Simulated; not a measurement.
In2Pt (Damiaoite):

```
Pt In
1.0
     0.00000    3.18200    3.18200
     3.18200    0.00000    3.18200
     3.18200    3.18200    0.00000
Pt In
1 2
Direct
  0.00000 0.00000 0.00000
  0.75000 0.75000 0.75000
  0.25000 0.25000 0.25000
```

A run of the program on this cell left the log below. Logs are shortened: lines on timing, memory, paths and dates and some standing lists are left out, and cuts for length are marked.

```text
Warning: RAYON_NUM_THREADS=2 ignored (pool sized by the plan → 2); use --threads N
Pt: projections on atomic orbitals take those of the free atom 1s2 2s2 2p6 3s2 3p6 3d10 4s2 4p6 4d10 4f14 5s2 5p6 5d9 6s1, of charge +0.00 (hamiltonian.pseudopotentials.projection_atoms)
In: projections on atomic orbitals take those of the free atom 1s2 2s2 2p6 3s2 3p6 3d10 4s2 4p6 4d10 5s2 5p1, of charge +0.00 (hamiltonian.pseudopotentials.projection_atoms)
LAPW: plane waves up to 8.441 Å⁻¹, error target 1.0e-3 eV per atom; small_component_spin mean_spin; In in spheres of 1.372 Å, 21 of its electrons in bands, Dirac shells []; Pt in spheres of 1.384 Å, 42 of its electrons in bands, Dirac shells [] (how accurate: hamiltonian.pseudopotentials.lapw.basis_error, Limitations)
Engine: dft, x86_64-unknown-linux-gnu
Pseudopotentials: kind: all_electron
Pseudopotential: Pt, LAPW, valence charge 42, lapw/all_electron/scalar/gaussian/Pt, Koelling and Harmon's equation, gaussian nucleus
Pseudopotential: In, LAPW, valence charge 21, lapw/all_electron/scalar/gaussian/In, Koelling and Harmon's equation, gaussian nucleus
Functional definition: PBE
  parameter kappa = 0.804
  parameter beta = 0.06672455060314922
  exchange = pbe_x(kappa = kappa, mu = beta*pi^2/3)
  correlation = pbe_c(beta = beta)
[... 37 lines left out ...]
  E_smearing   = -0.013092  (= −TS)
  E_closure    = 0.000000  (closes the sum)
  E_atoms      = -821038.070154  (free atoms, spherical and without spin; not in F)
  Σ components = -821050.619470   (vs F -821050.619470, Δ=0.00e0)
  Basis errors (estimates in eV, not in F): energy 3.5e-4 per atom: plane waves 3.1e-4 (1.7e-4 summed), levels above the bands 6.4e-91, relativity 5.6e-8, radial functions 3.7e-5, core shells 2.4e-7; eigenvalues (radial functions only) 1.4e-6; not estimated: angular momenta, meshes, grids; target (lapw.basis_error) 1.0e-3; muffin-tin radii In 1.372 Å, Pt 1.384 Å
--- Forces (eV/Å), atoms counted from 1 ---
  atom   1  Pt    -0.00000000     0.00000000    -0.00000000
  atom   2  In    -0.00000000    -0.00000000     0.00000000
  atom   3  In    -0.00000000     0.00000000    -0.00000000
  max |Σ_I F_I| component: 2.78e-17 eV/Å
--- Stress (GPa, compression-positive) ---
        5.583138      -0.000000      -0.000000
       -0.000000       5.583138      -0.000000
       -0.000000      -0.000000       5.583138
  P = ⅓ Tr σ = 5.5831 GPa (55.831 kbar)
--- Band table (eV; the first three rows and the last of 20) ---
  k-point 0: bands = ["-285.5317", "-285.5317", "-285.5317", "-285.5013", "-285.5013", "-97.6946", "-97.6936", "-80.7354", "-56.1836", "-56.1836", "-56.1836", "-56.1768", "-56.1768", "-56.1768", "-49.2809", "-49.2588", "-49.2588", "-49.2588", "-49.2414", "-49.2414", "-49.2414", "-34.9850", "-34.9850", "-34.9850", "2.8236", "2.8236", "3.0125", "3.0125", "3.0125", "3.3367", "3.3367", "3.3367", "3.5707", "3.5707", "7.6503", "13.3514", "13.3514", "13.3514", "14.7184", "14.7184", "18.6666", "22.0557", "22.0557", "22.0557", "22.3633", "22.3633", "22.3633", "23.3329", "23.6587", "23.6587", "23.6587"]
  k-point 1: bands = ["-285.5317", "-285.5317", "-285.5317", "-285.5013", "-285.5013", "-97.6946", "-97.6937", "-80.7354", "-56.1832", "-56.1832", "-56.1832", "-56.1771", "-56.1771", "-56.1771", "-49.2809", "-49.2588", "-49.2588", "-49.2588", "-49.2414", "-49.2414", "-49.2414", "-34.9851", "-34.9850", "-34.9850", "2.8593", "2.8593", "3.0120", "3.0291", "3.0291", "3.3220", "3.3220", "3.3300", "3.5306", "3.5306", "7.9105", "13.0453", "13.4511", "13.4511", "14.6715", "14.6715", "18.4259", "19.9483", "20.9764", "20.9764", "22.7906", "22.9359", "22.9359", "23.3077", "24.1082", "24.1082", "26.0975"]
  k-point 2: bands = ["-285.5317", "-285.5317", "-285.5317", "-285.5013", "-285.5013", "-97.6944", "-97.6938", "-80.7354", "-56.1823", "-56.1823", "-56.1823", "-56.1781", "-56.1781", "-56.1780", "-49.2809", "-49.2588", "-49.2588", "-49.2588", "-49.2414", "-49.2414", "-49.2414", "-34.9854", "-34.9850", "-34.9850", "2.9589", "2.9589", "3.0312", "3.0754", "3.0754", "3.2798", "3.2798", "3.2916", "3.4217", "3.4217", "8.6597", "12.3751", "13.6539", "13.6539", "14.6257", "14.6257", "16.3148", "19.8864", "19.8864", "20.1927", "21.9681", "22.6916", "22.6916", "24.4821", "25.5948", "25.5948", "29.7044"]
  k-point 19: bands = ["-285.5317", "-285.5317", "-285.5317", "-285.5013", "-285.5013", "-97.6941", "-97.6941", "-80.7354", "-56.1845", "-56.1840", "-56.1811", "-56.1793", "-56.1764", "-56.1759", "-49.2809", "-49.2588", "-49.2588", "-49.2588", "-49.2414", "-49.2414", "-49.2414", "-34.9855", "-34.9854", "-34.9850", "2.9961", "3.0027", "3.0168", "3.0986", "3.1865", "3.1973", "3.2361", "3.3021", "3.3379", "3.3881", "11.4609", "11.7561", "12.9405", "13.5726", "14.4359", "14.6195", "15.0910", "15.3586", "16.8278", "21.3010", "23.1892", "23.8069", "24.9151", "26.5236", "28.4693", "29.0749", "29.9138"]
--- Löwdin populations: 3 sites ---
  site symbol       q [e]
     0     Pt     77.7554
     1     In     49.0699
     2     In     49.0699
  spilling = 0.000595 (of n_electrons = 176.000000)
```

Problem. Write the input and the command behind it.

Solution. Single point with PBE, no spin polarisation. The files as run (others can give the same):

input.yaml
```yaml
crystal:
  lattice:
    - [0.0, 3.182, 3.182]
    - [3.182, 0.0, 3.182]
    - [3.182, 3.182, 0.0]
  atoms:
    - { symbol: Pt, position: [0.0, 0.0, 0.0] }
    - { symbol: In, position: [0.75, 0.75, 0.75] }
    - { symbol: In, position: [0.25, 0.25, 0.25] }
kpoints:
  mp_grid: { grid: [7, 7, 7] }
scf:
  occupations: { method: fermi_dirac, width: 0.05 }
hamiltonian:
  xc: pbe
  pseudopotentials: { kind: all_electron, lapw: { basis_error: 0.001 } }
output:
  forces: true
  stress: true
  eigenvalues: true
  populations: true
```

Potentials or basis: all-electron LAPW, scalar-relativistic.
Launch:
```bash
$ dft run input.yaml --threads 2 --pin off --max-ram 6144MiB --backend cpu --events-out ev --progress --plain --runs-dir out
```

Timing: the PBE single point behind this (3 atoms in its input) took 24 s of wall time on 2 threads of AMD EPYC 7R43 (Zen 3), with a peak memory of 0.45 GiB. The host was shared, and the program was a development build.
